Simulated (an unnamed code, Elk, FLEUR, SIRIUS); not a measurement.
## Fitting the LDA energy curve of LaSb

The structure is cubic, space group Fm-3m (No. 225). The conventional cell has a = 6.490 Å, b = 6.490 Å, c = 6.490 Å, α = 90.00°, β = 90.00°, γ = 90.00°. Around La (site symmetry m-3m) lie 6 Sb at 3.25 Å. Sb (site symmetry m-3m) has 6 La at 3.25 Å as nearest neighbours.

The cell was scaled at fixed shape and fractions and run with Elk, all-electron APW+lo, large basis; LDA, k mesh 7 × 7 × 7 on the cell of 2 atoms, fermi-dirac occupations of 0.05 eV, no spin polarisation, no spin-orbit coupling. Energies are those that the program minimises, any entropy of the smearing included. For a metal such a mesh isn't converged to the digits shown.

```tsv
V (Å³/atom)	energy over the lowest row (meV/atom)
32.1197	3.00
32.8031	0.00
33.4865	2.49
34.1699	?
34.8533	21.70
35.5367	37.38
36.2201	56.64
```

Question: Fit the third-order Birch-Murnaghan form, give V0, B0 and B′, and predict the energy left open.

Answer: With y = (V0/V)^(2/3), E = E0 + (9 V0 B0/16) [(y - 1)³ B′ + (y - 1)² (6 - 4y)]. Least squares through the rows shown give V0 = 32.8219 Å³/atom, E0 = 0.00 meV, B0 = 61.53 GPa (1 eV/Å³ = 160.218 GPa) and B′ = 4.37, with a largest miss of 0.02 meV. At V = 34.1699 the form with these constants gives 9.89 meV; the run gave 9.90 meV an atom. Other set-ups at this level, from all their volumes (Å³/atom, GPa): FLEUR, all-electron, FLAPW: V0 32.799, B0 61.46; the unnamed code, all-electron LAPW, scalar-relativistic: V0 32.816, B0 61.5; SIRIUS, all-electron FP-LAPW, apw+lo standard: V0 32.818, B0 62.02.

Wall-clock times with 2 atoms in the input, where recorded: LDA equation of state in the unnamed code, 64 s on 2 threads of AMD EPYC 7571. The hosts were shared with other jobs. The unnamed code was a development build.
